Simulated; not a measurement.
**Zr3Zn: what symmetry allows forces and stress to be**

```yaml
crystal:
  lattice:
    - [-2.18013, 2.18013, 4.64222]
    - [2.18013, -2.18013, 4.64222]
    - [2.18013, 2.18013, -4.64222]
  atoms:
    - { symbol: Zr, position: [0.76103, 0.26103, 0.50000] }
    - { symbol: Zr, position: [0.26103, 0.76103, 0.50000] }
    - { symbol: Zr, position: [0.48681, 0.48681, 0.00000] }
    - { symbol: Zn, position: [0.99113, 0.99113, 0.00000] }
```

These are results of DFT PBE, scalar-relativistic, plane waves, PAW, not measurements.

Plane waves to 420 eV, a k mesh through Γ of 12×12×12 on the computed 4-atom cell and Gaussian smearing (0.10 eV); no spin polarisation.

This distorted cell has space group I4mm, with 8 operations.

Question: Without a calculation: in which directions can each atom feel a force?

Answer: A force must be left unchanged by every operation that keeps its atom in place, so it lies in the space that those operations leave fixed. Atoms that the group maps onto each other feel forces of one size.
```tsv
atom	site symmetry	operations at the site	equivalent to atom	allowed force (Cartesian)
Zr1	2mm.	4	1	along (0.00, 0.00, 1.00)
Zr2	2mm.	4	1	along (0.00, 0.00, 1.00)
Zr3	4mm	8	3	along (0.00, 0.00, 1.00)
Zn4	4mm	8	4	along (0.00, 0.00, 1.00)
```

That leaves 3 independent force components of 12, tied by 1 condition that the forces sum to zero, so 2 remain. A relaxation in this cell that keeps the symmetry moves the atoms in these directions alone.

Question: And the stress tensor?

Answer: It must be invariant under the point group, which leaves 2 independent components: yz, xz, xy vanish; xx = yy.

Question: Do the computed values obey this?

Answer: Yes. Forces (eV/Å):
```
Zr1  0.000  0.000 -0.701
Zr2  0.000  0.000 -0.701
Zr3  0.000  0.000  1.168
Zn4  0.000  0.000  0.234
```

Stress (GPa, compression positive, xx yy zz yz xz xy): -3.81 -3.81 -4.43 0.00 0.00 0.00. The program imposes the same operations on density, forces and stress, so this confirms the analysis and is no independent test of the calculation.

Timing: the PBE single point behind this (4 atoms in its input) took 47 s on one thread (processor not recorded). Command: `dft run input.yaml --threads 1 --pin off --max-ram 1331MiB --backend cpu --events-out ev --progress --plain --runs-dir out`. The program was a development build.
